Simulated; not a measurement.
**What is wrong with this input? (Mo2N)**

Intended: Mo2N, r2SCAN, plane waves and PAW. The input:

```yaml
crystal:
  lattice:
    - [1.4407811828, 0.8318354038, 5.0020960731]
    - [-1.4407811828, 0.8318354038, 5.0020960731]
    - [0.0, -1.6636708075, 5.0020960731]
  atoms:
    - { symbol: Mo, position: [0.24289148, 0.24289148, 0.24289148] }
    - { symbol: Mo, position: [0.75710852, 0.75710852, 0.75710852] }
    - { symbol: "N", position: [0.0, 0.0, 0.0] }
basis:
  ecutwfc: 500
kpoints:
  mp_grid: { grid: [18, 18, 18] }
  mesh: [4, 4, 4]
hamiltonian:
  xc: r2scan
scf:
  occupations: { method: gaussian, width: 0.1 }
output:
  forces: true
  stress: true
  eigenvalues: true
```

Command:

```bash
dft run input.yaml --threads 1 --pin off --max-ram 2560MiB --backend cpu --events-out ev --progress --plain --runs-dir out
```

From the log:

```text
Error: YAML parse error: error: line 14 column 3: unknown field `mesh`, expected one of mp_grid, list, band_path, initial_grid, further_shifts
  --> <input>:14:3
   |
12 | kpoints:
13 |   mp_grid: { grid: [18, 18, 18] }
14 |   mesh: [4, 4, 4]
   |   ^ unknown field `mesh`, expected one of mp_grid, list, band_path, initial_grid, further_shifts
15 | hamiltonian:
16 |   xc: r2scan
   |
```

Task: What is wrong, and how is it cured?

Result: The fault is a key that the program doesn't know. The parser takes only the keys that it knows. The cure is the key removed, its setting being given under the right name.

Fix:

```diff
 kpoints:
-  mesh: [4, 4, 4]
```

With the mended input the run converges and gives a largest force of 0.013 eV/Å, a pressure of -0.94 GPa.

The mended run took 47 s on 1 thread of Intel(R) Xeon(R) Platinum 8259CL CPU @ 2.50GHz (Skylake/Cascade Lake), with other jobs on the host, peak memory 0.82 GiB.